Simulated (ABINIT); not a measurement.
# Fe (P6_3/mmc) in ABINIT: a series of runs

One crystal, Fe, is run at these levels: r2SCAN; tasks: single point.

Everything below comes from runs of ABINIT 10.8.3 (patched build). Logs are shortened: lines on timing, memory, paths and dates and some standing lists are left out, and cuts for length are marked. The log counts tension as positive stress, the text compression.

## 1. The crystal as given

It takes space group P6_3/mmc (No. 194, hexagonal). Conventional cell: a = 2.434 Å, b = 2.434 Å, c = 3.842 Å, α = 90.00°, β = 90.00°, γ = 120.00°. Around Fe (site symmetry -6m2) lie 12 Fe at 2.38 to 2.43 Å.

This isn't the form of Fe at room conditions, which is bcc.

## 2. Single point, r2SCAN, collinear spin, ferromagnetic start

Input file run.abi:

```
# Pseudopotentials
pp_dirpath "./"
pseudos "Fe.GGA_PBE-dft.xml"

# Structure
acell 3*1.0
rprim
     4.5998911804     0.0000000000     0.0000000000
    -2.2999455903     3.9836226169     0.0000000000
     0.0000000000     0.0000000000     7.2602039371
ntypat 1
znucl 26
natom 2
typat 1 1
xred
     0.6666666667     0.3333333333     0.7500000000
     0.3333333333     0.6666666667     0.2500000000

# Plane-wave basis
ecut 18.0
pawecutdg 36.0
pawovlp 30

# k points
kptopt 1
ngkpt 12 12 7
nshiftk 1
shiftk 0.0 0.0 0.0

# Exchange and correlation
ixc -497498
usekden 1
pawxcdev 0

# Bands and occupations
nband 22
occopt 3
tsmear 0.05 eV

# Spin
nsppol 2
spinat
     0.0000000000     0.0000000000     3.0000000000
     0.0000000000     0.0000000000     3.0000000000

# SCF cycle
nstep 100
tolvrs 1.0e-7

# Output
iomode 3
prtwf 0
prteig 0
prtebands 0
enunit 2
prtden 1
prtvha 1
prtvclmb 1
prtpot 1
```

Potentials or basis: unnamed-code PAW PBE default generated set, frozen core.

Started as:

```
$ mpirun --bind-to none -np 4 abinit run.abi > log 2>&1
```

run.abo:

```text
[... set-up lines left out ...]
 ETOT  1  -239.30252520962    -2.393E+02 6.713E+00 2.440E+01 1.506E+00 1.506E+00
 ETOT  2  -239.98557164153    -6.830E-01 8.078E-01 4.041E+01 7.551E-01 2.261E+00
 ETOT  3  -240.04098804108    -5.542E-02 2.693E-01 1.124E+01 2.419E-01 2.019E+00
 ETOT  4  -240.08043878327    -3.945E-02 9.336E-02 1.130E+00 2.297E-01 2.249E+00
 ETOT  5  -240.09694452596    -1.651E-02 5.623E-02 8.439E-01 1.383E-01 2.387E+00
 ETOT  6  -240.09677555622     1.690E-04 1.055E-02 8.134E-01 5.336E-02 2.441E+00
 ETOT  7  -240.09764349133    -8.679E-04 1.052E-02 7.391E-01 1.118E-02 2.452E+00
 ETOT  8  -240.11397860416    -1.634E-02 3.122E-03 2.007E+00 2.368E-01 2.689E+00
 ETOT  9  -240.11725041746    -3.272E-03 1.585E-03 4.681E-01 3.417E-02 2.654E+00
 ETOT 10  -240.11833028979    -1.080E-03 1.042E-03 9.435E-02 3.303E-02 2.621E+00
 ETOT 11  -240.11875660572    -4.263E-04 3.825E-04 4.284E-03 2.979E-02 2.592E+00
 ETOT 12  -240.11875447746     2.128E-06 1.729E-04 4.055E-03 1.039E-03 2.593E+00
 ETOT 13  -240.11876877037    -1.429E-05 1.735E-04 1.593E-03 5.836E-03 2.587E+00
 ETOT 14  -240.11877148808    -2.718E-06 9.435E-05 7.528E-05 4.567E-03 2.582E+00
 ETOT 15  -240.11877168161    -1.935E-07 8.764E-05 6.192E-06 3.097E-04 2.583E+00
 ETOT 16  -240.11877170563    -2.403E-08 5.727E-05 1.054E-05 4.205E-04 2.583E+00
 ETOT 17  -240.11877171224    -6.602E-09 4.266E-05 3.395E-07 1.307E-05 2.583E+00
 ETOT 18  -240.11877171614    -3.907E-09 3.664E-05 2.031E-07 4.624E-05 2.583E+00
 ETOT 19  -240.11877171621    -7.017E-11 2.124E-05 1.778E-07 3.644E-05 2.583E+00
 ETOT 20  -240.11877171662    -4.025E-10 2.336E-05 2.153E-09 2.074E-06 2.583E+00

 At SCF step   20       nres2   =  2.15E-09 < tolvrs=  1.00E-07 =>converged.

Result for kinetic energy density :

--------------------------------------------------------------------------------
 Total kinetic energy density [Ha/Bohr^3]
)     Maximum=    1.2165E+00  at reduced coord.    0.7037    0.3704    0.8000
)     Minimum=    1.4467E-02  at reduced coord.    0.0000    0.0000    0.0000
   Integrated=    2.6122E+01
 Spin up density      [Ha/Bohr^3]
)     Maximum=    6.7284E-01  at reduced coord.    0.7778    0.4444    0.7500
)     Minimum=    7.9252E-03  at reduced coord.    0.0000    0.0000    0.0000
   Integrated=    1.5171E+01
 Spin down density    [Ha/Bohr^3]
)     Maximum=    5.7441E-01  at reduced coord.    0.6667    0.3333    0.7500
)     Minimum=    6.5417E-03  at reduced coord.    0.0000    0.0000    0.0000
   Integrated=    1.0951E+01
 Magnetization (spin up - spin down) [Ha/Bohr^3]
)     Maximum=    1.7090E-01  at reduced coord.    0.7778    0.5185    0.7500
)     Minimum=    1.3835E-03  at reduced coord.    0.0000    0.0000    0.0000
   Integrated=    4.2208E+00
 Relative magnetization (=zeta, between -1 and 1)
)     Maximum=    2.5020E-01  at reduced coord.    0.4444    0.8519    0.8500
)     Minimum=    6.7531E-03  at reduced coord.    0.3333    0.6667    0.2500
--------------------------------------------------------------------------------

 Cartesian components of stress tensor (hartree/bohr^3)
  sigma(1 1)= -1.63473654E-03  sigma(3 2)=  0.00000000E+00
  sigma(2 2)= -1.63473654E-03  sigma(3 1)=  0.00000000E+00
  sigma(3 3)= -2.47697648E-03  sigma(2 1)=  2.15145080E-12

--- !ResultsGS
iteration_state: {dtset: 1, }
comment   : Summary of ground state results
lattice_vectors:
- [  4.5998912,   0.0000000,   0.0000000, ]
- [ -2.2999456,   3.9836226,   0.0000000, ]
- [  0.0000000,   0.0000000,   7.2602039, ]
lattice_lengths: [   4.59989,    4.59989,    7.26020, ]
[... 80 lines left out ...]
   0.00000    0.00000    0.00000    0.00000    0.00000    0.00000
 prteigrs : prtvol=0 or 1, do not print more k-points.

 Fermi (or HOMO) energy (eV) =  12.31243   Average Vxc (eV)= -14.75556
 Eigenvalues (   eV  ) for nkpt=  76  k points, SPIN UP:
 kpt#   1, nband= 22, wtk=  0.00099, kpt=  0.0000  0.0000  0.0000 (reduced coord)
 -79.99726  -79.84532  -44.90645  -44.48645  -44.48645  -44.37861  -44.37861  -44.18142
   2.32855    5.91461    8.85460    8.85460    9.20577    9.32365    9.32365    9.69617
   9.69617   11.31683   11.31683   12.44424   20.62492   34.31585
 prteigrs : prtvol=0 or 1, do not print more k-points.

 Eigenvalues (   eV  ) for nkpt=  76  k points, SPIN DOWN:
 kpt#   1, nband= 22, wtk=  0.00099, kpt=  0.0000  0.0000  0.0000 (reduced coord)
 -75.96645  -75.79035  -41.08121  -40.39282  -40.39282  -40.27246  -40.27246  -40.22670
   2.01932    7.54659   12.14452   12.30255   12.30255   12.39353   12.92819   12.92819
  13.53495   13.53495   15.40194   15.40194   22.95511   33.96493
 prteigrs : prtvol=0 or 1, do not print more k-points.

--- !EnergyTerms
iteration_state     : {dtset: 1, }
comment             : Components of total free energy in Hartree
kinetic             :  2.61221618446770E+01
hartree             :  5.95081831736504E+01
xc                  : -8.43917092135506E+00
Ewald energy        : -1.82448244008533E+02
psp_core            :  1.16194969801843E+01
local_psp           : -1.50992427615175E+02
PAW spherical_terms :  4.51184050977890E+00
internal            : -2.40118160036772E+02
'-kT*entropy'       : -6.02831187121421E-04
total_energy        : -2.40118762867959E+02
total_energy_eV     : -6.53396440130715E+03
...

--- !EnergyTermsDC
iteration_state     : {dtset: 1, }
comment             : '"Double-counting" decomposition of free energy'
band_energy         : -2.48276896739175E+01
Ewald energy        : -1.82448244008533E+02
psp_core            :  1.16194969801843E+01
xc_dc               : -5.63163107790958E+01
PAW spherical_terms :  1.18545785959331E+01
internal            : -2.40118168885429E+02
'-kT*entropy'       : -6.02831187121421E-04
total_energy_dc     : -2.40118771716616E+02
total_energy_dc_eV  : -6.53396464209137E+03
...

--- !EnergyTermsWithPAWCore
iteration_state     : {dtset: 1, }
comment             : 'Components of total free energy, including PAW core contributions'
Total energy        : -2.52744358600410E+03
Total energy DC     : -2.52744359485276E+03
Total energy (eV)   : -6.87752436336848E+04
Total energy DC (eV): -6.87752438744691E+04
...

 Cartesian components of stress tensor (hartree/bohr^3)
  sigma(1 1)= -1.63473654E-03  sigma(3 2)=  0.00000000E+00
  sigma(2 2)= -1.63473654E-03  sigma(3 1)=  0.00000000E+00
  sigma(3 3)= -2.47697648E-03  sigma(2 1)=  2.15145080E-12

-Cartesian components of stress tensor (GPa)         [Pressure=  5.6355E+01 GPa]
- sigma(1 1)= -4.80956094E+01  sigma(3 2)=  0.00000000E+00
- sigma(2 2)= -4.80956094E+01  sigma(3 1)=  0.00000000E+00
- sigma(3 3)= -7.28751640E+01  sigma(2 1)=  6.32978679E-08

== END DATASET(S) ==============================================================
================================================================================

 -outvars: echo values of variables after computation  --------
            acell      1.0000000000E+00  1.0000000000E+00  1.0000000000E+00 Bohr
           etotal     -2.4011877172E+02
            fcart     -2.1951431438E-28  5.1539570388E-28 -0.0000000000E+00
                       2.1951431438E-28 -5.1539570388E-28 -0.0000000000E+00
            rprim      4.5998911804E+00  0.0000000000E+00  0.0000000000E+00
                      -2.2999455903E+00  3.9836226169E+00  0.0000000000E+00
                       0.0000000000E+00  0.0000000000E+00  7.2602039371E+00
           strten     -1.6347365353E-03 -1.6347365365E-03 -2.4769764801E-03
                       0.0000000000E+00  0.0000000000E+00  2.1514508018E-12
           xangst      1.2170787918E+00  7.0268076809E-01  2.8814508506E+00
                      -3.5277984248E-11  1.4053615362E+00  9.6048361685E-01
             xred      6.6666666667E-01  3.3333333333E-01  7.5000000000E-01
                       3.3333333333E-01  6.6666666667E-01  2.5000000000E-01
 Calculation completed.
```

It took 2.7 min on 4 MPI ranks of Arm Neoverse V2, shared host; peak memory 1.4 GiB.

What came out:

- Free energy: -6533.9646 eV
- Pressure: 56.4 GPa
- Band gap on the k mesh: none (metal or under the smearing width)
- Net moment: 5.16 μB per cell
- Site moments: Fe +2.58 μB

Stress tensor (GPa, compression positive):
```
48.10  0.00  0.00
 0.00 48.10  0.00
 0.00  0.00 72.88
```

Levels at points of the mesh, in eV from the Fermi level:
Spin up:
```tsv
k point	band 17	band 18	band 19	band 20	band 21	band 22
(0.00, 0.00, 0.00)	-2.62	-1.00	-1.00	0.13	8.31	22.00
(0.50, 0.00, 0.00)	-0.70	-0.62	1.63	4.09	11.20	11.80
```
Spin down:
| k point | band 10 | band 11 | band 12 | band 13 | band 14 | band 15 | band 16 | band 17 | band 18 | band 19 |
| --- | --- | --- | --- | --- | --- | --- | --- | --- | --- | --- |
| (0.00, 0.00, 0.00) | -4.77 | -0.17 | -0.01 | -0.01 | 0.08 | 0.62 | 0.62 | 1.22 | 1.22 | 3.09 |
| (0.50, 0.00, 0.00) | -4.01 | -3.48 | -2.27 | -0.22 | -0.08 | 0.49 | 3.08 | 3.36 | 3.58 | 4.42 |

Caveat: the pressure on the cell as given is tens of GPa; totals of a meta-GGA on PAW files have another zero than those of a GGA; the PAW data sets were made with another functional, which shifts forces and pressure a little; the atomic spheres overlap.

## 3. Single point, r2SCAN, collinear spin, ferromagnetic start

run.abi: that of step 2 with these lines changed.

```diff
@@ -2,3 +2,3 @@
 pp_dirpath "./"
-pseudos "Fe.GGA_PBE-dft.xml"
+pseudos "Fe.GGA_PBE-JTH.xml"
 
@@ -19,5 +19,4 @@
 # Plane-wave basis
-ecut 18.0
-pawecutdg 36.0
-pawovlp 30
+ecut 31.0
+pawecutdg 53.0
```

Potentials or basis: JTH PAW PBE v2.0.

Started as:

```
$ mpirun --bind-to none -np 4 abinit run.abi > log 2>&1
```

Run time: 3.5 min. Hardware: 4 MPI ranks of Arm Neoverse V2, shared host; peak memory 0.6 GiB.

The run converged. Its results:

```
Free energy                                           : -6534.1374 eV
Pressure                                              : 17.5 GPa
Band gap on the k mesh                                : none (metal or under the smearing width)
Net moment                                            : 2.63 μB per cell
Site moments                                          : Fe +1.38 μB
Valence electrons inside the program's atomic spheres : Fe 14.62 (radii [1.1194] Å)
```

Stress tensor (GPa, compression positive):
```
11.85  0.00  0.00
 0.00 11.85  0.00
 0.00  0.00 28.95
```

Levels at points of the mesh, in eV from the Fermi level:
Spin up:
| k point | band 14 | band 15 | band 16 | band 17 | band 18 | band 19 | band 20 | band 21 |
| --- | --- | --- | --- | --- | --- | --- | --- | --- |
| (0.00, 0.00, 0.00) | -2.04 | -2.04 | -1.70 | -1.70 | -0.05 | -0.05 | 0.49 | 9.10 |
| (0.50, 0.00, 0.00) | -2.31 | -1.75 | 0.05 | 0.29 | 0.33 | 2.36 | 4.80 | 11.79 |
Spin down:
```
           k point  band 12  band 13  band 14  band 15  band 16  band 17  band 18  band 19
(0.00, 0.00, 0.00)    -0.68    -0.63    -0.12    -0.12     0.17     0.32     0.32     2.12
(0.50, 0.00, 0.00)    -2.16    -1.00    -0.70    -0.17     2.20     2.47     2.56     3.75
```

Caveat: totals of a meta-GGA on PAW files have another zero than those of a GGA; the PAW data sets were made with another functional, which shifts forces and pressure a little.

## 4. Single point, r2SCAN, collinear spin, ferromagnetic start

run.abi: that of step 3 with these lines changed.

```diff
@@ -2,3 +2,3 @@
 pp_dirpath "./"
-pseudos "Fe.GGA_PBE-JTH.xml"
+pseudos "Fe_ONCV_PBE-1.2.upf"
 
@@ -19,4 +19,3 @@
 # Plane-wave basis
-ecut 31.0
-pawecutdg 53.0
+ecut 48.0
 
@@ -31,3 +30,2 @@
 usekden 1
-pawxcdev 0
 
@@ -46,3 +44,3 @@
 nstep 100
-tolvrs 1.0e-7
+tolvrs 1.0e-9
```

Potentials or basis: SG15 NC PBE v1.2.

Started as:

```
$ mpirun --bind-to none -np 4 abinit run.abi > log 2>&1
```

Run time: 3.9 min. Hardware: 4 MPI ranks of Arm Neoverse V2, shared host; peak memory 0.44 GiB.

It converged, with:

```
Free energy                                           : -6440.4073 eV
Pressure                                              : 61.1 GPa
Band gap on the k mesh                                : none (metal or under the smearing width)
Net moment                                            : 5.33 μB per cell
Site moments                                          : Fe +2.76 μB
Valence electrons inside the program's atomic spheres : Fe 14.25 (radii [1.0584] Å)
```

Stress tensor (GPa, compression positive):
```
52.90  0.00  0.00
 0.00 52.90  0.00
 0.00  0.00 77.51
```

Levels at points of the mesh, in eV from the Fermi level:
Spin up:
```tsv
k point	band 15	band 16	band 17	band 18	band 19	band 20	band 21	band 22
(0.00, 0.00, 0.00)	-3.53	-3.13	-3.13	-1.52	-1.52	0.04	8.13	22.27
(0.50, 0.00, 0.00)	-3.10	-1.49	-1.26	-1.15	1.30	3.83	11.08	11.73
```
Spin down:
```csv
k point,band 10,band 11,band 12,band 13,band 14,band 15,band 16,band 17
"(0.00, 0.00, 0.00)",-4.89,-0.51,0.11,0.11,0.21,0.75,0.75,1.35
"(0.50, 0.00, 0.00)",-4.07,-3.54,-2.51,-0.14,-0.07,0.58,3.29,3.57
```

Caveat: the pressure on the cell as given is tens of GPa; the potentials were made for another functional, which shifts forces and pressure.

## 5. Summary

| potentials or basis | cutoff (eV) | fine-grid cutoff | gap on the mesh (eV) | pressure (GPa) | moment (μB) |
| --- | --- | --- | --- | --- | --- |
| unnamed-code PAW PBE default generated set, frozen core | 490 | 979.61 eV | none | 56.4 | 5.16 |
| JTH PAW PBE v2.0 | 844 | 1442.2 eV | none | 17.5 | 2.63 |
| SG15 NC PBE v1.2 | 1306 | - | none | 61.1 | 5.33 |

Alike in all rows: task single point; level r2SCAN; spin collinear, ferromagnetic start; cell as given; k mesh 12 × 12 × 7; smearing fermi-dirac 0.05 eV.

Caveats: the pressure on the cell as given is tens of GPa (some runs); totals of a meta-GGA on PAW files have another zero than those of a GGA (some runs); the PAW data sets were made with another functional, which shifts forces and pressure a little (some runs); the atomic spheres overlap (some runs); the potentials were made for another functional, which shifts forces and pressure (some runs).

Absolute energies hang on the potentials; compare differences alone.
